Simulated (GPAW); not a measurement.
Write an ASE script for GPAW 26.7.0 that does the following.

| Property | Result |
| --- | --- |
| Task | band structure |
| Functional | LDA |
| Potentials or basis | the program's PAW data sets (release 1.2.1) made for this functional |
| Cutoff | 800 eV |
| Basis | pw |
| k mesh | 8 × 8 × 8 |
| Occupations | fermi-dirac, width 0.05 eV |
| Spin | no spin polarisation |
| Maxiter | 150 |
| Band path | GXWKGLUWLK,UX |
| Band points | 60 |

CaF2 (Fluorite):

```
CELL_PARAMETERS angstrom
0.00000 2.73100 2.73100
2.73100 0.00000 2.73100
2.73100 2.73100 0.00000
ATOMIC_POSITIONS crystal
Ca 0.00000 0.00000 0.00000
F 0.75000 0.75000 0.75000
F 0.25000 0.25000 0.25000
```

The input as run:

run.py

```python
from ase import Atoms
from ase.dft.bandgap import bandgap
from ase.io import write
from ase.units import GPa
from gpaw import GPAW, PW

atoms = Atoms(['Ca', 'F', 'F'],
              cell=[[0.0, 2.731, 2.731],
                    [2.731, 0.0, 2.731],
                    [2.731, 2.731, 0.0]],
              scaled_positions=[[0.0, 0.0, 0.0],
                                [0.75, 0.75, 0.75],
                                [0.25, 0.25, 0.25]],
              pbc=True)

calc = GPAW(mode=PW(800),
            xc='LDA',
            kpts={'size': (8, 8, 8), 'gamma': True},
            occupations={'name': 'fermi-dirac', 'width': 0.05},
            nbands=22,
            convergence={'density': 1e-05, 'energy': 1e-05},
            maxiter=150,
            txt='gpaw.txt')
atoms.calc = calc
energy = atoms.get_potential_energy()
forces = atoms.get_forces()
stress = atoms.get_stress()
calc.write('gs.gpw')
write('result.traj', atoms)
print(f'Energy: {energy:.6f} eV')
print('Forces (eV/A):')
print(forces.round(4))
print('Stress (GPa):', (stress / GPa).round(3))
print('Fermi level:', round(calc.get_fermi_level(), 4), 'eV')
print(f'Gap: {bandgap(calc)[0]:.4f} eV, direct: {bandgap(calc, direct=True)[0]:.4f} eV')

path = atoms.cell.bandpath('GXWKGLUWLK,UX', npoints=60, eps=1e-4)
bs_calc = calc.fixed_density(kpts=path, symmetry='off', nbands=34,
                             convergence={'bands': 'CBM+6.0', 'eigenstates': 1e-6}, txt='bands.txt')
bs = bs_calc.band_structure()
bs.write('bs.json')
print(f'Gap on the path: {bandgap(bs_calc)[0]:.4f} eV')
```

Potentials or basis: the program's PAW data sets (release 1.2.1) made for this functional, pw.

The run is started by

```bash
$ OMP_NUM_THREADS=1 python run.py
```

It gave:

```yaml
Pressure: -7.6 GPa
Band_gap_on_the_k_mesh: 6.90 eV, indirect (least direct gap 7.16 eV)
Band_gap_along_the_path: 6.90 eV, indirect (least direct gap 7.16 eV)
```

Run time: 61 s on 1 thread of Arm Neoverse V2 (shared host), peak memory 0.3 GiB.
